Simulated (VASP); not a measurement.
A calculation with VASP 6.6.1 of TiSe2 (native input, structure from a POSCAR):

INCAR

```
PREC = Accurate ; ENCUT = 550
EDIFF = 1E-6 ; ISMEAR = 0
SIGMA = 0.02 ; LREAL = False
LASPH = True ; NELM = 60
ALGO = Fast ; ISIF = 2
LWAVE = False ; LCHARG = True
GGA = PS ; LELF = True
LVHAR = True ; NBANDS = 19
```

File KPOINTS:

```
regular mesh
0
Gamma
  9 9 5
```

The input POSCAR:

```
TiSe2
3.536
    1.000000000000      0.000000000000      0.000000000000
   -0.500000000000      0.866025403790      0.000000000000
    0.000000000000      0.000000000000      1.697963800905
Se Ti
2 1
Direct
    0.6666666667      0.3333333333      0.7448000000
    0.3333333333      0.6666666667      0.2552000000
    0.0000000000      0.0000000000      0.0000000000
```

Potentials or basis: VASP PAW PBE potentials, release 64 (Se_GW, Ti_sv_GW).

Command:

```bash
$ cat potpaw_PBE.64/Se_GW/POTCAR potpaw_PBE.64/Ti_sv_GW/POTCAR > POTCAR
$ mpirun -np 1 vasp_std > vasp.out
```

Q: Write the same calculation in another form: ASE script, Cartesian positions.

A: As run:

File run.py:

```python
from ase.calculators.vasp import Vasp
from ase.dft.bandgap import bandgap
from ase.io import read

atoms = read('TiSe2.xyz')
calc = Vasp(
    directory='calc',
    xc='pbesol',
    pp='PBE',
    setups='gw',
    prec='Accurate',
    encut=550,
    ediff=1e-06,
    ismear=0,
    sigma=0.02,
    lreal=False,
    lasph=True,
    nelm=60,
    algo='Normal',
    isif=2,
    lwave=False,
    lcharg=False,
    kpts=[9, 9, 5],
    gamma=True,
)
atoms.calc = calc

print('energy (eV):', atoms.get_potential_energy())
print('free energy (eV):', atoms.get_potential_energy(force_consistent=True))
print('forces (eV/A):')
print(atoms.get_forces())
print('stress (eV/A^3, Voigt):', atoms.get_stress())
print('Fermi level (eV):', calc.get_fermi_level())
gap, top, bottom = bandgap(calc)
print('band gap (eV):', gap, 'from (spin, k, band)', top, 'to', bottom)
```

The input TiSe2.xyz:

```xyz
3
Lattice="3.5360000000 0.0000000000 0.0000000000 -1.7680000000 3.0622658278 0.0000000000 0.0000000000 0.0000000000 6.0040000000" Properties=species:S:1:pos:R:3 pbc="T T T"
Se     1.7680000002      1.0207552758      4.4717792000
Se    -0.0000000002      2.0415105520      1.5322208000
Ti     0.0000000000      0.0000000000      0.0000000000
```

Potentials or basis: VASP PAW PBE potentials, release 64 (Se_GW, Ti_sv_GW).

Launch:

```bash
$ python run.py
```

Both were run:

|  | native input, structure from a POSCAR | ASE script, Cartesian positions |
| --- | --- | --- |
| Pressure | -2.6 GPa | -2.6 GPa |
| Largest force | 0.083 eV/Å | 0.083 eV/Å |
| Band gap on the k mesh | none (metal or under the smearing width) | none (metal or under the smearing width) |

Keys that steer only the numerical path or the files written may differ.

Caveat: the PAW data sets were made with another functional, which shifts forces and pressure a little; this functional lacks dispersion, which binds the layers, so the pressure and a relaxed spacing across them are unreliable.

Time and hardware: of two timed runs behind this (PBEsol single point; inputs of 3 atoms), the shorter took 53 s of wall time and the longer 96 s, on one MPI rank of Intel Xeon Platinum 8488C (Sapphire Rapids). The hosts were shared, so the times are rough.
